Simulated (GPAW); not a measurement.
# TlCl (Pm-3m) in GPAW: further runs

The runs below take TlCl through hybrid scf, with TPSSh, r2SCAN0+D4.

Everything below comes from runs of GPAW 26.7.0. Logs are shortened: lines on timing, memory, paths and dates and some standing lists are left out, and cuts for length are marked. The log counts tension as positive stress, the text compression.

### 1 Starting point

It takes space group Pm-3m (No. 221, cubic). Conventional cell: a = 3.834 Å, b = 3.834 Å, c = 3.834 Å, α = 90.00°, β = 90.00°, γ = 90.00°. Tl (site symmetry m-3m) has 8 Cl at 3.32 Å as nearest neighbours. Cl (site symmetry m-3m) is surrounded by 8 Tl at 3.32 Å.

### 2 Hybrid scf, TPSSh

Input file run.py:

```python
import numpy as np
from ase import Atoms
from ase.dft.bandgap import bandgap
from ase.io import write
from gpaw import GPAW, PW
from gpaw.xc import parametrizedxc

class ScaledMGGA(parametrizedxc.ParametrizedKernel):
    """Weighted sum of Libxc meta-GGA parts, named like '0.75_MGGA_X_..+1.0_MGGA_C_..'."""
    def __init__(self, name):
        super().__init__(name)
        self.type = 'MGGA'

    def calculate(self, e_g, n_sg, dedn_sg, sigma_xg, dedsigma_xg, tau_sg, dedtau_sg):
        e_g[:] = dedsigma_xg[:] = dedtau_sg[:] = 0.0
        for kernel, c in zip(self.kernels, self.coefs):
            e, v, s, t = [np.zeros_like(x) for x in [e_g, dedn_sg, dedsigma_xg, dedtau_sg]]
            kernel.calculate(e, n_sg, v, sigma_xg, s, tau_sg, t)
            e_g += c * e
            dedn_sg += c * v
            dedsigma_xg += c * s
            dedtau_sg += c * t

parametrizedxc.ParametrizedKernel = ScaledMGGA

atoms = Atoms(['Tl', 'Cl'],
              cell=[[3.834, 0.0, 0.0],
                    [0.0, 3.834, 0.0],
                    [0.0, 0.0, 3.834]],
              scaled_positions=[[0.0, 0.0, 0.0],
                                [0.5, 0.5, 0.5]],
              pbc=True)

calc = GPAW(mode=PW(400),
            xc={'name': '0.900_MGGA_X_TPSS+1.0_MGGA_C_TPSS', 'fraction': 0.1, 'omega': 0.0, 'backend': 'pw'},
            kpts={'size': (2, 2, 2), 'gamma': True},
            occupations={'name': 'fermi-dirac', 'width': 0.05},
            nbands=19,
            convergence={'density': 0.0001},
            symmetry={'point_group': False},
            maxiter=75,
            txt='gpaw.txt')
atoms.calc = calc
energy = atoms.get_potential_energy()
calc.write('gs.gpw')
write('result.traj', atoms)
print(f'Energy: {energy:.6f} eV')
print('Fermi level:', round(calc.get_fermi_level(), 4), 'eV')
print(f'Gap: {bandgap(calc)[0]:.4f} eV, direct: {bandgap(calc, direct=True)[0]:.4f} eV')
```

Potentials or basis: GPAW PAW data sets (gpaw-data 1.2.1), pw.

The run is started by

```sh
$ OMP_NUM_THREADS=1 python run.py
```

gpaw.txt:

```text
__  _  _
 | _ |_)|_||  |
 |__||  | ||/\| - 26.7.0

Input parameters:
  mode=PW(ecut=400.0),
  convergence={'density': 0.0001},
  kpts=MonkhorstPack(size=(2, 2, 2), gamma=True),
  maxiter=75,
  nbands=19,
  occupations=Occupations(name='fermi-dirac', width=0.05),
  symmetry=Symmetry(point_group=False),
  xc=XC(name='0.900_MGGA_X_TPSS+1.0_MGGA_C_TPSS', fraction=0.1, omega=0.0, backend='pw')

Diagonalizing LCAO Hamiltonian
Converting LCAO to pw mode
   .--------.
  /|        |
 * |        |
 | |  Cl    |
 | |        |
 | .--------.
 |/        /
 Tl-------*

Atoms  # Å, Bohr magnetons
|   | symbol |        x |        y |        z |    initial magnetic moments |
|---|--------|----------|----------|----------|-----------------------------|
| 0 |     Tl | 0.000000 | 0.000000 | 0.000000 | ( 0.0000,  0.0000,  0.0000) |
| 1 |     Cl | 1.917000 | 1.917000 | 1.917000 | ( 0.0000,  0.0000,  0.0000) |

Unit cell  # Å
| periodic |        x |        y |        z |  lengths |    angles |
|----------|----------|----------|----------|----------|-----------|
|      yes | 3.834000 | 0.000000 | 0.000000 | 3.834000 | 90.000000 |
|      yes | 0.000000 | 3.834000 | 0.000000 | 3.834000 | 90.000000 |
|      yes | 0.000000 | 0.000000 | 3.834000 | 3.834000 | 90.000000 |

Number of symmetries: 1
Symmetry operations  # r_c * U_cc + t_c -> r_c
|   | kind |            matrix            |
|---|------|------------------------------|
| 0 |  E   |  1, 0, 0,  0, 1, 0,  0, 0, 1 |

BZ-sampling:
  Number of BZ points: 8
  Number of IBZ points: 8

  Monkhorst-Pack size: [2, 2, 2]
  Monkhorst-Pack shift: [0.25, 0.25, 0.25]

K-points  # in reciprocal-cell coordinates
|   |                                coordinates |     weight |
|---|--------------------------------------------|------------|
| 0 | (  0.00000000,   0.00000000,   0.00000000) | 0.12500000 |
| 1 | (  0.00000000,   0.00000000,   0.50000000) | 0.12500000 |
| 2 | (  0.00000000,   0.50000000,   0.00000000) | 0.12500000 |
| 3 | (  0.00000000,   0.50000000,   0.50000000) | 0.12500000 |
| 4 | (  0.50000000,   0.00000000,   0.00000000) | 0.12500000 |
| 5 | (  0.50000000,   0.00000000,   0.50000000) | 0.12500000 |
| 6 | (  0.50000000,   0.50000000,   0.00000000) | 0.12500000 |
| 7 | (  0.50000000,   0.50000000,   0.50000000) | 0.12500000 |

Plane wave coefficients: 1064
Cutoff: 400.0 eV

Spin-components: 1 (collinear spins)
Bands:           19
Projectors:      11
Spin-degeneracy: 2
Datatype:        complex128

Density:
  Valence electrons: 20.0
  Components: 1
  Grid points: [18 18 18]
  Charge: 0.0  # |e|

Potential:
  Grid points: [18 18 18]

species:
  Tl:
    name:    Thallium
    Z:       81.0
    valence: 13
    core:    68
    charge:  0.0  # [|e|]
    compensation charges:
      type: gauss
      rc: 0.38  # [Å]
      lmax: 2
    cutoffs:
      filter: 2.11  # [Å]
      core: 2.55  # [Å]
    projectors
    | kind |    occ | energy [eV] | rcut [Å] |
    |------|--------|-------------|----------|
    |   6s |  2.000 |      -9.493 |    1.212 |
    |   6p |  1.000 |      -2.379 |    1.270 |
    |   5d | 10.000 |     -15.517 |    1.191 |
    |    s |        |      17.718 |    1.212 |
    |    p |        |      24.832 |    1.270 |
    |    d |        |      11.695 |    1.191 |

    Using partial waves for Tl as LCAO basis

  Cl:
    name:    Chlorine
    Z:       17.0
    valence: 7
    core:    10
    charge:  0.0  # [|e|]
    compensation charges:
      type: gauss
      rc: 0.25  # [Å]
      lmax: 2
    cutoffs:
      filter: 1.40  # [Å]
      core: 1.49  # [Å]
    projectors
    | kind |    occ | energy [eV] | rcut [Å] |
    |------|--------|-------------|----------|
    |   3s |  2.000 |     -20.689 |    0.794 |
    |   3p |  5.000 |      -8.594 |    0.794 |
    |    s |        |       6.523 |    0.794 |
    |    p |        |      18.617 |    0.794 |
    |    d |        |       0.000 |    0.794 |

    Using partial waves for Cl as LCAO basis

Reference energy: -562599.929667  # eV

eigensolver:
  PPCG
  Converge bands: occupied
  niter=2

density mixing:
  MSR1-Mixer
  Pratt-step length: 0.05
  Maximum mixing coefficient: 0.75
  Old densities: 10
  SVD Regularization: 0.005
  Good broyden scale: 1.0
  Trust region scale: 1.0
  Backstep threshold: 4.0
  History deletion threshold: 6.0
  Fourier metric: weight=20.0, sigma=0.015

occupation numbers:
  Fermi-Dirac:
    width: 0.0500  # eV

poisson solver:
  ecut: 3200.0  # eV

xc functional:
  name: 0.900_MGGA_X_TPSS+1.0_MGGA_C_TPSS with 2 nearest neighbor stencil

convergence criteria:
- Maximum integral of absolute [dens]ity change: 0.0001 electrons / valence electron
- Maximum [total energy] change in last 3 cyles: 0.0005 eV / valence electron
- Maximum integral of absolute [eigenst]ate change: 4e-08 eV^2 / valence electron
maximum number of iterations: 75

IBZ(<points: 8, symmetries: 1>)
Occupied bands: 10
SCF iterations
|iter     | |      energy | eigst |  dens |
|---------|-|-------------|-------|-------|
|iter:   1| |-1097.997173 | -0.34 |       |
|iter:   2| |    0.515881 | -0.93 | -1.04 |
|iter:   3| |    0.589182 | -2.37 | -1.30 |
|iter:   4| |    0.734589 | -2.34 | -1.39 |
|iter:   5| |    0.765482 | -2.35 | -1.55 |
|iter:   6| |    0.766713 | -3.72 | -1.71 |
|iter:   7| |    0.765698c| -3.63 | -2.04 |
|iter:   8| |    0.765640c| -4.95 | -2.76 |
|iter:   9| |    0.765494c| -5.18 | -2.95 |
|iter:  10| |    0.765508c| -6.35 | -3.46 |
|iter:  11| |    0.765508c| -7.57c| -3.70 |
|iter:  12| |    0.765511c| -6.51 | -3.79 |
|iter:  13| |    0.765512c| -7.32 | -4.15c|
|iter:  14| |    0.765511c| -8.31c| -4.75c|

Converged in 14 steps
Energy contributions relative to reference atoms: (reference = -562599.929667)

Energy contributions:
  Kinetic:          21.261921
  Coulomb:         -20.487679
  Zero:              0.314682
  External:          0.000000
  Xc:             1090.684598
  Entropy:          -0.000000
  Spinorbit:         0.000000
  Hybrid_Xc_Cc:     -1052.981141
  Hybrid_Xc_Vc:       -17.483655
  Hybrid_Xc_Vv:       -20.543215
  ----------------------------
  Free energy:       0.765511
  Extrapolated:      0.765511

dipole moment: (-15.878465, -15.878465, -15.878465)  # |e|*Ang

Fermi level: 4.135
Eigenvalues  # (at kpt = [0.000, 0.000, 0.000])
| band index |      eig [eV] | occ [0-2] |
|------------|---------------|-----------|
|          0 |       -11.702 |     2.000 |
|        ... |               |           |
|          2 |        -7.618 |     2.000 |
|          3 |        -7.374 |     2.000 |
|          4 |        -7.374 |     2.000 |
|          5 |        -7.374 |     2.000 |
|          6 |        -1.686 |     2.000 |
|          7 |         1.222 |     2.000 |
[... 9 lines left out ...]
|         17 |        17.957 |     0.000 |
|         18 |        17.957 |     0.000 |

Gap: 2.608 eV
Transition (v -> c):
  (s=0, k=1, n=9, [0.00, 0.00, 0.50]) -> (s=0, k=4, n=10, [0.50, 0.00, 0.00])
Direct/indirect transitions are different
Direct gap: 2.608 eV
Transition at: (s=0, k=4, n=9, [0.50, 0.00, 0.00])
# Writing to gs.gpw (mode='')
```

Wall time 4.1 min (1 thread of Intel Xeon Platinum 8488C (Sapphire Rapids), shared host); peak memory 0.28 GiB.

The run converged, but some of its settings lie outside the range that counts as converged, so its numbers aren't taken as properties of the crystal.

What came out:

```
Free energy            : 0.7655 eV
Band gap on the k mesh : 2.61 eV, direct
```

Caveat: the k mesh is coarse (spacing up to 0.82 Å⁻¹), so the values aren't converged, least of all with exact exchange; exact exchange converges slowly with the k mesh, and this mesh is small; the scaled meta-GGA exchange is a class typed in the script; the PAW data sets were made with another functional, which shifts forces and pressure a little; spin-orbit coupling is left out, which as a rule narrows the gap of such compounds by several tenths of an eV.

### 3 Hybrid scf, r2SCAN0+D4

run.py, as its differences from that of step 2:

```diff
@@ -2,4 +2,6 @@
 from ase import Atoms
+from ase.calculators.mixing import SumCalculator
 from ase.dft.bandgap import bandgap
 from ase.io import write
+from dftd4.ase import DFTD4
 from gpaw import GPAW, PW
@@ -36,4 +38,4 @@
 
-calc = GPAW(mode=PW(400),
-            xc={'name': '0.900_MGGA_X_TPSS+1.0_MGGA_C_TPSS', 'fraction': 0.1, 'omega': 0.0, 'backend': 'pw'},
+calc = GPAW(mode=PW(350),
+            xc={'name': '0.750_MGGA_X_R2SCAN+1.0_MGGA_C_R2SCAN', 'fraction': 0.25, 'omega': 0.0, 'backend': 'pw'},
             kpts={'size': (2, 2, 2), 'gamma': True},
@@ -43,5 +45,5 @@
             symmetry={'point_group': False},
-            maxiter=75,
+            maxiter=80,
             txt='gpaw.txt')
-atoms.calc = calc
+atoms.calc = SumCalculator([calc, DFTD4(method='r2scan0')])
 energy = atoms.get_potential_energy()
```

Potentials or basis: GPAW PAW data sets (gpaw-data 1.2.1), pw.

The run is started by

```sh
$ OMP_NUM_THREADS=1 python run.py
```

gpaw.txt:

```text
__  _  _
 | _ |_)|_||  |
 |__||  | ||/\| - 26.7.0

Input parameters:
  mode=PW(ecut=350.0),
  convergence={'density': 0.0001},
  kpts=MonkhorstPack(size=(2, 2, 2), gamma=True),
  maxiter=80,
  nbands=19,
  occupations=Occupations(name='fermi-dirac', width=0.05),
  symmetry=Symmetry(point_group=False),
  xc=XC(name='0.750_MGGA_X_R2SCAN+1.0_MGGA_C_R2SCAN', fraction=0.25, omega=0.0, backend='pw')

Diagonalizing LCAO Hamiltonian
Converting LCAO to pw mode
   .--------.
  /|        |
 * |        |
 | |  Cl    |
 | |        |
 | .--------.
 |/        /
 Tl-------*

Atoms  # Å, Bohr magnetons
|   | symbol |        x |        y |        z |    initial magnetic moments |
|---|--------|----------|----------|----------|-----------------------------|
| 0 |     Tl | 0.000000 | 0.000000 | 0.000000 | ( 0.0000,  0.0000,  0.0000) |
| 1 |     Cl | 1.917000 | 1.917000 | 1.917000 | ( 0.0000,  0.0000,  0.0000) |

Unit cell  # Å
| periodic |        x |        y |        z |  lengths |    angles |
|----------|----------|----------|----------|----------|-----------|
|      yes | 3.834000 | 0.000000 | 0.000000 | 3.834000 | 90.000000 |
|      yes | 0.000000 | 3.834000 | 0.000000 | 3.834000 | 90.000000 |
|      yes | 0.000000 | 0.000000 | 3.834000 | 3.834000 | 90.000000 |

Number of symmetries: 1
Symmetry operations  # r_c * U_cc + t_c -> r_c
|   | kind |            matrix            |
|---|------|------------------------------|
[... 111 lines left out ...]

poisson solver:
  ecut: 2800.0  # eV

xc functional:
  name: 0.750_MGGA_X_R2SCAN+1.0_MGGA_C_R2SCAN with 2 nearest neighbor stencil

convergence criteria:
- Maximum integral of absolute [dens]ity change: 0.0001 electrons / valence electron
- Maximum [total energy] change in last 3 cyles: 0.0005 eV / valence electron
- Maximum integral of absolute [eigenst]ate change: 4e-08 eV^2 / valence electron
maximum number of iterations: 80

IBZ(<points: 8, symmetries: 1>)
Occupied bands: 10
SCF iterations
|iter     | |      energy | eigst |  dens |
|---------|-|-------------|-------|-------|
|iter:   1| |-2737.717554 | -0.19 |       |
|iter:   2| |  -23.673000 | -0.70 | -0.85 |
|iter:   3| |  -23.974945 | -1.79 | -1.20 |
|iter:   4| |  -23.823496 | -2.47 | -1.33 |
|iter:   5| |  -23.775788 | -2.29 | -1.49 |
|iter:   6| |  -23.783964 | -3.60 | -1.65 |
|iter:   7| |  -23.777600c| -3.37 | -1.79 |
|iter:   8| |  -23.778887c| -3.83 | -2.21 |
|iter:   9| |  -23.778936c| -5.08 | -2.76 |
|iter:  10| |  -23.779037c| -5.20 | -2.83 |
|iter:  11| |  -23.778923c| -5.82 | -2.84 |
|iter:  12| |  -23.778767c| -5.27 | -2.96 |
|iter:  13| |  -23.778783c| -5.55 | -3.44 |
|iter:  14| |  -23.778778c| -6.71 | -3.75 |
|iter:  15| |  -23.778778c| -7.47c| -4.30c|

Converged in 15 steps
Energy contributions relative to reference atoms: (reference = -562599.929667)

Energy contributions:
  Kinetic:          34.213744
  Coulomb:         -32.100531
  Zero:              0.201613
  External:          0.000000
  Xc:             2701.694548
  Entropy:          -0.000000
  Spinorbit:         0.000000
  Hybrid_Xc_Cc:     -2632.452853
  Hybrid_Xc_Vc:       -43.860453
  Hybrid_Xc_Vv:       -51.474846
  ----------------------------
  Free energy:     -23.778778
  Extrapolated:    -23.778778

dipole moment: (-15.781302, -15.781302, -15.781302)  # |e|*Ang

Fermi level: 3.475
Eigenvalues  # (at kpt = [0.000, 0.000, 0.000])
| band index |      eig [eV] | occ [0-2] |
|------------|---------------|-----------|
|          0 |       -13.429 |     2.000 |
|        ... |               |           |
|          2 |        -9.265 |     2.000 |
|          3 |        -9.031 |     2.000 |
|          4 |        -9.031 |     2.000 |
|          5 |        -9.031 |     2.000 |
|          6 |        -2.504 |     2.000 |
|          7 |         0.296 |     2.000 |
[... 9 lines left out ...]
|         17 |        18.806 |     0.000 |
|         18 |        18.806 |     0.000 |

Gap: 3.759 eV
Transition (v -> c):
  (s=0, k=2, n=9, [0.00, 0.50, 0.00]) -> (s=0, k=2, n=10, [0.00, 0.50, 0.00])
No difference between direct/indirect transitions
# Writing to gs.gpw (mode='')
```

stdout:

```text
Energy: -24.051520 eV
Fermi level: 3.4751 eV
Gap: 3.7590 eV, direct: 3.7590 eV
```

Wall time 4 min (1 thread of Intel Xeon Platinum 8488C (Sapphire Rapids), shared host); peak memory 0.28 GiB.

These settings aren't checked as converged: the numbers below hold their error.

What came out:

| Property | Result |
| --- | --- |
| Free energy | -24.0515 eV |
| Band gap on the k mesh | 3.76 eV, direct |
| Dispersion energy per atom | -0.136 eV |

Caveat: the k mesh is coarse (spacing up to 0.82 Å⁻¹), so the values aren't converged, least of all with exact exchange; exact exchange converges slowly with the k mesh, and this mesh is small; the scaled meta-GGA exchange is a class typed in the script; the PAW data sets were made with another functional, which shifts forces and pressure a little; spin-orbit coupling is left out, which as a rule narrows the gap of such compounds by several tenths of an eV.

### 4 The reference run

An earlier run on the cell as given: functional PBE; potentials or basis GPAW PAW data sets (gpaw-data 1.2.1); cutoff 600 eV; basis pw; k mesh 7 × 7 × 7; occupations fermi-dirac, width 0.05 eV; no spin polarisation.

* Pressure: 1.1 GPa
* Band gap on the k mesh: 2.49 eV, direct
